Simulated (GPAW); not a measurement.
# Ge (I4_1/amd) in GPAW: further runs

The runs below take Ge through single point, relaxation of cell and atoms, with PBE, BLYP.

Everything below comes from runs of GPAW 26.7.0. Logs are shortened: lines on timing, memory, paths and dates and some standing lists are left out, and cuts for length are marked. The log counts tension as positive stress, the text compression.

## 1. The structure

The structure is tetragonal, space group I4_1/amd (No. 141). Conventional cell: a = 5.149 Å, b = 5.149 Å, c = 2.795 Å, α = 90.00°, β = 90.00°, γ = 90.00°. Ge (site symmetry -4m2) has 6 Ge at 2.67 to 2.79 Å as nearest neighbours.

This isn't the form of Ge at room conditions, which is diamond.

## 2. Single point, PBE

File run.py:

```python
from ase.dft.bandgap import bandgap
from ase.io import read, write
from ase.units import GPa
from gpaw import GPAW, PW

atoms = read('Ge.xyz')

calc = GPAW(mode=PW(600),
            xc='PBE',
            kpts={'size': (11, 11, 11), 'gamma': True},
            occupations={'name': 'methfessel-paxton', 'order': 0, 'width': 0.011},
            nbands=11,
            convergence={'density': 1e-05, 'energy': 1e-05},
            maxiter=150,
            txt='gpaw.txt')
atoms.calc = calc
energy = atoms.get_potential_energy()
forces = atoms.get_forces()
stress = atoms.get_stress()
calc.write('gs.gpw')
write('result.traj', atoms)
print(f'Energy: {energy:.6f} eV')
print('Forces (eV/A):')
print(forces.round(4))
print('Stress (GPa):', (stress / GPa).round(3))
print('Fermi level:', round(calc.get_fermi_level(), 4), 'eV')
print(f'Gap: {bandgap(calc)[0]:.4f} eV, direct: {bandgap(calc, direct=True)[0]:.4f} eV')
```

File Ge.xyz:

```xyz
2
Lattice="-2.5744897190 2.5744897190 1.3974126432 2.5744897190 -2.5744897190 1.3974126432 2.5744897190 2.5744897190 -1.3974126432" Properties=species:S:1:pos:R:3 pbc="T T T"
Ge     0.0000000000      0.0000000000      1.3974126432
Ge     2.5744897190      0.0000000000      0.6987063216
```

Potentials or basis: GPAW PAW data sets (gpaw-data 1.2.1), pw.

Run with:

```sh
OMP_NUM_THREADS=1 python run.py
```

gpaw.txt:

```text
__  _  _
 | _ |_)|_||  |
 |__||  | ||/\| - 26.7.0

Input parameters:
  mode=PW(ecut=600.0),
  convergence={'density': 1e-05, 'energy': 1e-05},
  kpts=MonkhorstPack(size=(11, 11, 11), gamma=True),
  maxiter=150,
  nbands=11,
  occupations=Occupations(name='methfessel-paxton', order=0, width=0.011),
  xc=XC(name='PBE')

Diagonalizing LCAO Hamiltonian
Converting LCAO to pw mode

       Ge    Ge

Atoms  # Å, Bohr magnetons
|   | symbol |        x |        y |        z |    initial magnetic moments |
|---|--------|----------|----------|----------|-----------------------------|
| 0 |     Ge | 0.000000 | 0.000000 | 1.397413 | ( 0.0000,  0.0000,  0.0000) |
| 1 |     Ge | 2.574490 | 0.000000 | 0.698706 | ( 0.0000,  0.0000,  0.0000) |

Unit cell  # Å
| periodic |         x |         y |         z |  lengths |     angles |
|----------|-----------|-----------|-----------|----------|------------|
|      yes | -2.574490 |  2.574490 |  1.397413 | 3.899841 |  97.376984 |
|      yes |  2.574490 | -2.574490 |  1.397413 | 3.899841 |  97.376984 |
|      yes |  2.574490 |  2.574490 | -1.397413 | 3.899841 | 138.005201 |

Number of symmetries: 8
Symmetry operations  # r_c * U_cc + t_c -> r_c
|   | kind |            matrix            |
|---|------|------------------------------|
| 0 |  σ   |  1, 1, 1,  0, 0,-1,  0,-1, 0 |
| 1 |  E   |  1, 0, 0,  0, 1, 0,  0, 0, 1 |
| 2 |  C2  |  0, 1, 0,  1, 0, 0, -1,-1,-1 |
| 3 |  S4  |  0, 0, 1, -1,-1,-1,  0, 1, 0 |
| 4 |  σ   |  0, 0,-1,  1, 1, 1, -1, 0, 0 |
| 5 |  C2  |  0,-1, 0, -1, 0, 0,  0, 0,-1 |
| 6 |  C2  | -1, 0, 0,  0,-1, 0,  1, 1, 1 |
| 7 |  S4  | -1,-1,-1,  0, 0, 1,  1, 0, 0 |

BZ-sampling:
  Number of BZ points: 1331
  Number of IBZ points: 126

  Monkhorst-Pack size: [11, 11, 11]
  Monkhorst-Pack shift: [0, 0, 0]

K-points  # in reciprocal-cell coordinates
|     |                                coordinates |     weight |
|-----|--------------------------------------------|------------|
|   0 | (  0.00000000,   0.00000000,   0.00000000) | 0.00075131 |
|   1 | (  0.09090909,  -0.09090909,   0.00000000) | 0.00300526 |
|   2 | (  0.09090909,  -0.09090909,   0.09090909) | 0.00300526 |
|   3 | (  0.09090909,   0.00000000,   0.00000000) | 0.00601052 |
|   4 | (  0.09090909,   0.09090909,  -0.09090909) | 0.00150263 |
|   5 | (  0.18181818,  -0.18181818,   0.00000000) | 0.00300526 |
|   6 | (  0.18181818,  -0.18181818,   0.09090909) | 0.00601052 |
|   7 | (  0.18181818,  -0.18181818,   0.18181818) | 0.00300526 |
|   8 | (  0.18181818,  -0.09090909,   0.00000000) | 0.01202104 |
|   9 | (  0.18181818,  -0.09090909,   0.09090909) | 0.00601052 |
| ... |                                            |            |
| 125 | (  0.45454545,   0.45454545,   0.45454545) | 0.00601052 |

Plane wave coefficients: 1258
Cutoff: 600.0 eV

Spin-components: 1 (collinear spins)
Bands:           11
Projectors:      10
Spin-degeneracy: 2
Datatype:        complex128

Parallelization:
  kpt:    1
  domain: 1
  band:   1

Density:
  Valence electrons: 8.0
  Components: 1
  Grid points: [24 24 24]
  Charge: 0.0  # |e|

Potential:
  Grid points: [24 24 24]

species:
  Ge:
    name:    Germanium
    Z:       32.0
    valence: 4
    core:    28
    charge:  0.0  # [|e|]
    compensation charges:
      type: gauss
      rc: 0.32  # [Å]
      lmax: 2
    cutoffs:
      filter: 1.77  # [Å]
      core: 3.42  # [Å]
    projectors
    | kind |    occ | energy [eV] | rcut [Å] |
    |------|--------|-------------|----------|
    |   4s |  2.000 |     -11.726 |    1.005 |
    |   4p |  2.000 |      -3.896 |    1.005 |
    |    s |        |      15.485 |    1.005 |
    |    p |        |      23.315 |    1.005 |
    |    d |        |       0.000 |    1.005 |

    Using partial waves for Ge as LCAO basis

Reference energy: -114195.275705  # eV

eigensolver:
  PPCG
  Converge bands: occupied
  niter=2

density mixing:
  MSR1-Mixer
  Pratt-step length: 0.05
  Maximum mixing coefficient: 0.75
  Old densities: 10
  SVD Regularization: 0.005
  Good broyden scale: 1.0
  Trust region scale: 1.0
  Backstep threshold: 4.0
  History deletion threshold: 6.0
  Fourier metric: weight=20.0, sigma=0.015

occupation numbers:
  Methfessel-Paxton:
    width: 0.0110  # eV
    order: 0

poisson solver:
  ecut: 4800.0  # eV

xc functional:
  name: PBE with 2 nearest neighbor stencil

convergence criteria:
- Maximum integral of absolute [dens]ity change: 1e-05 electrons / valence electron
- Maximum [total energy] change in last 3 cyles: 1e-05 eV / valence electron
- Maximum integral of absolute [eigenst]ate change: 4e-08 eV^2 / valence electron
maximum number of iterations: 150

SCF iterations
|iter     | |      energy | eigst |  dens |
|---------|-|-------------|-------|-------|
|iter:   1| |   -8.581448 | -0.71 |       |
|iter:   2| |   -8.581860 | -3.09 | -1.18 |
|iter:   3| |   -8.578842 | -3.51 | -1.20 |
|iter:   4| |   -8.579122 | -4.36 | -1.71 |
|iter:   5| |   -8.579102 | -5.50 | -2.64 |
|iter:   6| |   -8.579103c| -7.20 | -3.73 |
|iter:   7| |   -8.579103c| -7.85c| -4.36 |
|iter:   8| |   -8.579103c| -8.86c| -5.11c|

Converged in 8 steps
Energy contributions relative to reference atoms: (reference = -114195.275705)

Energy contributions:
  Kinetic:          18.982251
  Coulomb:         -16.624605
  Zero:             -0.002969
  External:          0.000000
  Xc:              -10.933681
  Entropy:          -0.000195
  Spinorbit:         0.000000
  ----------------------------
  Free energy:      -8.579200
  Extrapolated:     -8.579103

dipole moment: (-3.292686, -13.537430, 4.567800)  # |e|*Ang

Fermi level: 8.058
Eigenvalues  # (at kpt = [0.000, 0.000, 0.000])
| band index |      eig [eV] | occ [0-2] |
|------------|---------------|-----------|
|          0 |        -5.294 |     2.000 |
|          1 |         3.947 |     2.000 |
|          2 |         5.669 |     2.000 |
|          3 |         5.669 |     2.000 |
|          4 |        11.275 |     0.000 |
|          5 |        15.637 |     0.000 |
|          6 |        15.637 |     0.000 |
|          7 |        16.171 |     0.000 |
|          8 |        16.394 |     0.000 |
|          9 |        19.375 |     0.000 |
|         10 |        20.294 |     0.000 |

No gap
No difference between direct/indirect transitions

Forces  # eV/Ang
|       x |       y |        z |
|---------|---------|----------|
| 0.00000 | 0.00000 |  0.00000 |  # Ge   0
| 0.00000 | 0.00000 | -0.00000 |  # Ge   1

Stress tensor  # eV/Ang^3
|         x |         y |         z |
|-----------|-----------|-----------|
| -0.018240 | -0.000000 | -0.000000 |
| -0.000000 | -0.018240 |  0.000000 |
| -0.000000 |  0.000000 | -0.021486 |

# Writing to gs.gpw (mode='')
```

Run time: 31 s. Hardware: 1 thread of Arm Neoverse V1, shared host; peak memory 0.19 GiB.

What came out:

```
Free energy            : -8.5792 eV
Pressure               : 3.1 GPa
Band gap on the k mesh : none (metal or under the smearing width)
```

Levels at points of the mesh, in eV from the Fermi level:
```
           k point  band 1  band 2  band 3  band 4  band 5  band 6  band 7
(0.00, 0.00, 0.00)  -13.35   -4.11   -2.39   -2.39    3.22    7.58    7.58
```

## 3. Relaxation of cell and atoms, PBE

File run.py:

```python
from ase import Atoms
from ase.filters import FrechetCellFilter
from ase.io import write
from ase.optimize import BFGS
from gpaw import GPAW, PW

atoms = Atoms(['Ge', 'Ge'],
              cell=[[-2.574489719, 2.574489719, 1.3974126432],
                    [2.574489719, -2.574489719, 1.3974126432],
                    [2.574489719, 2.574489719, -1.3974126432]],
              scaled_positions=[[0.5, 0.5, 0.0],
                                [0.25, 0.75, 0.5]],
              pbc=True)

calc = GPAW(mode=PW(600),
            xc='PBE',
            kpts={'size': (11, 11, 11), 'gamma': True},
            occupations={'name': 'fermi-dirac', 'width': 0.05},
            nbands=11,
            convergence={'density': 1e-05, 'forces': 0.0001},
            maxiter=150,
            txt='gpaw.txt')
atoms.calc = calc
opt = BFGS(FrechetCellFilter(atoms), trajectory='relax.traj', logfile='-')
done = opt.run(fmax=0.02, steps=60)
calc.write('gs.gpw')
write('result.traj', atoms)
print('Converged:', done)
print('Cell:', atoms.cell.cellpar().round(4))
print('Volume:', round(atoms.get_volume(), 4))
print(atoms.get_scaled_positions().round(5))
```

Potentials or basis: GPAW PAW data sets (gpaw-data 1.2.1), pw.

Run with:

```sh
OMP_NUM_THREADS=1 python run.py
```

gpaw.txt:

```text
__  _  _
 | _ |_)|_||  |
 |__||  | ||/\| - 26.7.0

Input parameters:
  mode=PW(ecut=600.0),
  convergence={'density': 1e-05, 'forces': 0.0001},
  kpts=MonkhorstPack(size=(11, 11, 11), gamma=True),
  maxiter=150,
  nbands=11,
  occupations=Occupations(name='fermi-dirac', width=0.05),
  xc=XC(name='PBE')

Diagonalizing LCAO Hamiltonian
Converting LCAO to pw mode

       Ge    Ge

Atoms  # Å, Bohr magnetons
|   | symbol |        x |        y |        z |    initial magnetic moments |
|---|--------|----------|----------|----------|-----------------------------|
| 0 |     Ge | 0.000000 | 0.000000 | 1.397413 | ( 0.0000,  0.0000,  0.0000) |
| 1 |     Ge | 2.574490 | 0.000000 | 0.698706 | ( 0.0000,  0.0000,  0.0000) |

Unit cell  # Å
| periodic |         x |         y |         z |  lengths |     angles |
|----------|-----------|-----------|-----------|----------|------------|
|      yes | -2.574490 |  2.574490 |  1.397413 | 3.899841 |  97.376984 |
|      yes |  2.574490 | -2.574490 |  1.397413 | 3.899841 |  97.376984 |
|      yes |  2.574490 |  2.574490 | -1.397413 | 3.899841 | 138.005201 |
[... 171 lines left out ...]
Stress tensor  # eV/Ang^3
[... 804 lines left out ...]
| 0.00000 | 0.00000 | 0.00000 |  # Ge   0
| 0.00000 | 0.00000 | 0.00000 |  # Ge   1

Interpolating wave functions to new cell

       Ge    Ge
[... 135 lines left out ...]
SCF iterations
|iter     | |      energy | eigst |  dens |force |
|---------|-|-------------|-------|-------|------|
|iter:   1| |   -8.594891 | -4.08 |       |      |
|iter:   2| |   -8.594882 | -7.28 | -2.67 |      |
|iter:   3| |   -8.594819c| -5.92 | -2.70 |      |
|iter:   4| |   -8.594816c| -7.02 | -3.43 |      |
|iter:   5| |   -8.594816c| -7.64c| -4.32 |      |
|iter:   6| |   -8.594816c| -8.23c| -5.12c|      |
|iter:   7| |   -8.594816c| -9.02c| -5.92c| -infc|

Converged in 7 steps
Energy contributions relative to reference atoms: (reference = -114195.275705)

Energy contributions:
  Kinetic:          14.798692
  Coulomb:         -13.281763
  Zero:             -0.002914
  External:          0.000000
  Xc:              -10.104947
  Entropy:          -0.007767
  Spinorbit:         0.000000
  ----------------------------
  Free energy:      -8.598699
  Extrapolated:     -8.594816
[... 22 lines left out ...]
Stress tensor  # eV/Ang^3
|         x |         y |         z |
|-----------|-----------|-----------|
|  0.000197 | -0.000000 |  0.000000 |
| -0.000000 |  0.000197 | -0.000000 |
|  0.000000 | -0.000000 |  0.000923 |

Forces  # eV/Ang
|       x |        y |       z |
|---------|----------|---------|
| 0.00000 |  0.00000 | 0.00000 |  # Ge   0
| 0.00000 | -0.00000 | 0.00000 |  # Ge   1

# Writing to gs.gpw (mode='')
```

stdout:

```text
Step          Energy          fmax
BFGS:    0       -8.584312        0.362712
BFGS:    1       -8.589205        0.293827
BFGS:    2       -8.598605        0.022126
BFGS:    3       -8.598645        0.020422
BFGS:    4       -8.598660        0.021761
BFGS:    5       -8.598699        0.017807
Converged: True
Cell: [  3.9562   3.9562   3.9562  97.3331  97.3331 138.1356]
Volume: 38.5978
[[0.5  0.5  0.  ]
 [0.25 0.75 0.5 ]]
```

It took 2.8 min on 1 thread of Arm Neoverse V1, shared host; peak memory 0.3 GiB.

What came out:

* Free energy: -8.5987 eV
* Relaxed volume: 19.30 Å³/atom
* Relaxed cell: a = 3.956 Å, b = 3.956 Å, c = 3.956 Å, α = 97.33°, β = 97.33°, γ = 138.14°
* Space group after relaxing (to 0.05 Å): I4_1/amd (No. 141)
* Energy gained by relaxing: 7.3 meV/atom
* Ionic steps: 6
* Pressure after relaxing: -0.1 GPa
* Band gap on the k mesh: none (metal or under the smearing width)

Stress tensor (GPa, compression positive):
```
-0.03  0.00  0.00
 0.00 -0.03  0.00
 0.00  0.00 -0.15
```

Step by step:
```
step  energy change (eV)  largest force (eV/Å)  pressure (GPa)  volume (Å³)
   1              0.0000                0.0000            3.05        37.05
   2             -0.0049                0.0000            2.43        37.33
   3             -0.0144                0.0000            0.09        38.51
   4             -0.0144                0.0000            0.00        38.56
   5             -0.0145                0.0000           -0.03        38.57
   6             -0.0145                0.0000           -0.07        38.60
```

Final structure:
```xyz
2
Lattice="-2.6129 2.6129 1.4134 2.6129 -2.6129 1.4134 2.6129 2.6129 -1.4134" Properties=species:S:1:pos:R:3 pbc="T T T"
Ge    0.0000    0.0000    1.4134
Ge    2.6129    0.0000    0.7067
```

Caveat: the real-space grid changes only in steps as the cell moves.

(Part 1 of 2 ends here.)
